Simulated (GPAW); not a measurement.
ZrTiN2:

```xyz
4
Lattice="3.1587 0.0000 0.0000 0.0000 3.1587 0.0000 0.0000 0.0000 4.4597" Properties=species:S:1:pos:R:3 pbc="T T T"
Zr    0.0000    0.0000    0.0000
Ti    1.5794    1.5794    2.2298
N     1.5794    1.5794    0.0000
N     0.0000    0.0000    2.2298
```

The cell comes from a database or a generator and needn't be the stable form of this composition.

Base run:

```yaml
Program: GPAW 26.7.0
Functional: LDA
Potentials_or_basis: the program's PAW data sets (release 1.2.1) made for this functional
Cutoff: 800 eV
Basis: pw
k_mesh: 7 × 7 × 5
Occupations: fermi-dirac, width 0.05 eV
Spin: no spin polarisation
```

Its results: pressure -17.1 GPa.

Q: The run is repeated on the same cell with these changes: functional from LDA to r2SCAN; potentials or basis from the program's PAW data sets (release 1.2.1) made for this functional to GPAW PAW data sets (gpaw-data 1.2.1). What comes out?

A: Pressure -5.4 GPa.

Caveats: the PAW data sets were made with another functional, which shifts forces and pressure a little (some runs).

Not every run made on this cell is shown here.

Wall-clock times with 4 atoms in the input: LDA band structure, 2.5 min on one thread of Arm Neoverse V1; r2SCAN band structure, 6.1 min on one thread of Arm Neoverse V2. This isn't a like-for-like benchmark. The hosts were shared, so the times are rough.
